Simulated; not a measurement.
**MnHg under strain**

All numbers below come from DFT PBEsol, scalar-relativistic, plane waves, PAW. (420 eV cutoff, 14×14×14 k-mesh, Gaussian smearing of 0.10 eV, collinear spin)

Starting point, cell and atoms relaxed:

```yaml
crystal:
  lattice:
    - [3.23942, 0.00000, 0.00000]
    - [0.00000, 3.23942, 0.00000]
    - [0.00000, 0.00000, 3.23942]
  atoms:
    - { symbol: Mn, position: [0.50000, 0.50000, 0.50000] }
    - { symbol: Hg, position: [0.00000, 0.00000, 0.00000] }
```

Deformation: c alone is stretched, the rest of the cell is held and the atoms relax, all within the symmetry that the strain leaves. Energies are extrapolated to zero smearing. On this cell's mesh the reference holds a stress of up to 0.12 GPa.

Spin–orbit coupling is left out, which can shift energies with elements as heavy as these.

Task: Give the structure at +1.5 %.

Result:
```yaml
crystal:
  lattice:
    - [3.23942, 0.00000, 0.00000]
    - [0.00000, 3.23942, 0.00000]
    - [0.00000, 0.00000, 3.28801]
  atoms:
    - { symbol: Mn, position: [0.50000, 0.50000, 0.50000] }
    - { symbol: Hg, position: [0.00000, 0.00000, 0.00000] }
```
Space group P4/mmm (123), 0.7 meV/atom over the relaxed crystal.

Cost: 7 of the runs behind this (PBEsol single point; inputs of 2 atoms) took 20 to 23 s of wall time each (median 22 s), on one thread (processor not recorded). The program was a development build.
